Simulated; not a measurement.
## Cs$_{2}$HgO$_{2}$: zone-centre modes

The calculation used DFT PBEsol, scalar-relativistic, plane waves, PAW. The runs took a 420 eV cutoff, a Γ-centred 10×10×10 mesh and Gaussian smearing (0.05 eV). Spin–orbit coupling is left out, which can shift energies with elements as heavy as these. No spin polarisation.

The undisturbed cell (relaxed at this level; it needn't be the usual structure):

```
Cs Hg O
1.0
    -2.19227    2.19227    7.17326
     2.19227   -2.19227    7.17326
     2.19227    2.19227   -7.17326
Cs Hg O
2 1 2
Direct
  0.33530 0.33530 0.00000
  0.66470 0.66470 0.00000
  0.00000 0.00000 0.00000
  0.13658 0.13658 0.00000
  0.86342 0.86342 0.00000
```

Harmonic modes by finite displacements of 0.02 Å, without the LO–TO term.

(1) At this geometry, is the structure stable against these modes?

(2) List the wavenumbers in cm⁻¹.

Answers

(1) Yes: no mode is imaginary beyond 10 cm⁻¹, and only the three translations lie near zero.

(2) 0, 0, 0, 49, 49, 57, 57, 76, 86, 96, 96, 199, 199, 608, 609.

Cost: 1 run of about 3.9 core-minutes, on Intel Xeon 6975P-C (Granite Rapids) (shared hosts).